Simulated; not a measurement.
# MnNi₃ (Pm-3m): the held moment from field and pressure

```
Mn Ni
1.0
     3.59300    0.00000    0.00000
     0.00000    3.59300    0.00000
     0.00000    0.00000    3.59300
Mn Ni
1 3
Cartesian
  0.0000 0.0000 0.0000
  0.0000 1.7965 1.7965
  1.7965 0.0000 1.7965
  1.7965 1.7965 0.0000
```

The geometry is a structure as deposited in COD, held fixed and not relaxed.

Functional, mesh and filling: PBE, 8×8×8 k mesh, Fermi–Dirac smearing of 0.03 eV. PAW means the program on its default frozen-core files. Site moments are integrated in spheres about the atoms. Start moments (μB): Mn1 4, Ni2 1.5, Ni3 1.5, Ni4 1.5.

The free run ends with 5.04 μB per cell. Further runs hold the cell's moment M by two Fermi levels; B is half their difference over μB, positive where the field raises M. Some of them:

| M (μB/cell) | B (T) | ΔF over the free run (meV/cell) | pressure (GPa) |
| --- | --- | --- | --- |
| 1.66 | -5432 | 683.9 | -9.1 |
| 3.37 | -1628 | 146.2 | -6.0 |
| 6.30 | 7494 | 253.8 | 1.0 |

**Question.** Another run of the series gave B (T) = 18672, ΔF over the free run (meV/cell) = 1187.1, pressure (GPa) = 8.0. Which moment was held?
A. 5.54
B. 4.53
C. 7.56

**Answer.** C. M (μB/cell) = 7.56.

**Question.** Another run of the series gave B (T) = 2683, ΔF over the free run (meV/cell) = 37.9, pressure (GPa) = -1.9. Which moment was held?
A. 7.56
B. 4.53
C. 5.54

**Answer.** C. M (μB/cell) = 5.54.

The whole series:

```csv
M (μB/cell),B (T),ΔF over the free run (meV/cell),pressure (GPa)
1.66,-5432,683.9,-9.1
3.37,-1628,146.2,-6.0
4.53,-1425,23.5,-5.0
5.54,2683,37.9,-1.9
6.30,7494,253.8,1.0
7.56,18672,1187.1,8.0
```

The runs typed with the search for lower states off end where their start leads. These are results for the start and cell typed. The real compound can order otherwise, in a larger cell, or not at all, since semilocal functionals at zero temperature often overstate magnetism.

Time and hardware: 7 timed runs behind this (inputs of 4 atoms) took 3.6 to 15 s of wall time each (median 8 s), on 2 threads of Intel Xeon Platinum 8488C (Sapphire Rapids). Launch command: `dft run input.yaml --threads 2 --pin off --max-ram 6144MiB --backend cpu --events-out ev --progress --plain --runs-dir out`. The hosts were shared, and the program was a development build.
